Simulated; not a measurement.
## Atomic volumes across the Ba–Sn system

Method: DFT PBE, scalar-relativistic, plane waves, PAW. Settings: cutoff 420 eV, Γ-centred meshes spaced at most about 0.3 Å⁻¹, and about 0.25 Å⁻¹ or finer for metals (2π included), Gaussian smearing. No spin polarisation.

These are the lowest structures computed at each composition that lie within 60 meV/atom of the hull of the phases computed. Formation energies are uncorrected and refer to the elements' standard structures at the same level. The references include grey tin.

```
 phase                          form                          source  x(Sn)  ΔE_f (eV/atom)  V (Å³/atom)
 Ba2Sn                          Pnma               Materials Project  0.333           -0.63        44.71
Ba5Sn3                        I4/mcm                             COD  0.375           -0.64        44.29
  BaSn                CrB type, Cmcm                             COD  0.500           -0.72        40.26
Ba3Sn5                          Cmcm                             COD  0.625           -0.64        35.70
 BaSn2                         P-3m1                             COD  0.667           -0.60            ?
 BaSn3  Ni3Sn (D0_19) type, P6_3/mmc  Materials Project, matches COD  0.750           -0.48        32.62
 BaSn5                        P6/mmm               Materials Project  0.833           -0.31        30.86
```

Question: Fit volume against composition (a straight line in the spirit of Zen's rule, through the compounds alone) and estimate the volume per atom of BaSn2.

Answer: Over the 6 rows the mean fraction of Sn is 0.56933 and the mean volume is 38.073 Å³/atom. The sums of products of deviations are S_xx = 0.2037 and S_xy = -5.947, so the slope is -5.947/0.2037 = -29.19 (r = -1.00, rms misfit 0.45 Å³/atom). At 0.667 the line gives 38.073 + (-29.19) × (0.667 − 0.56933) = 35.22 Å³/atom. The computed value is 36.44 Å³/atom, so the line is off by -1.22 Å³/atom, more than the largest miss among the fitted rows (0.75 Å³/atom). Series like this were kept mostly where the rows, the open one included, follow a line; many others don't. Its cell: P-3m1 (No. 164), a = 4.761 Å, c = 5.567 Å.

Some candidate types were left out of the draw beforehand, so a known form may be missing.
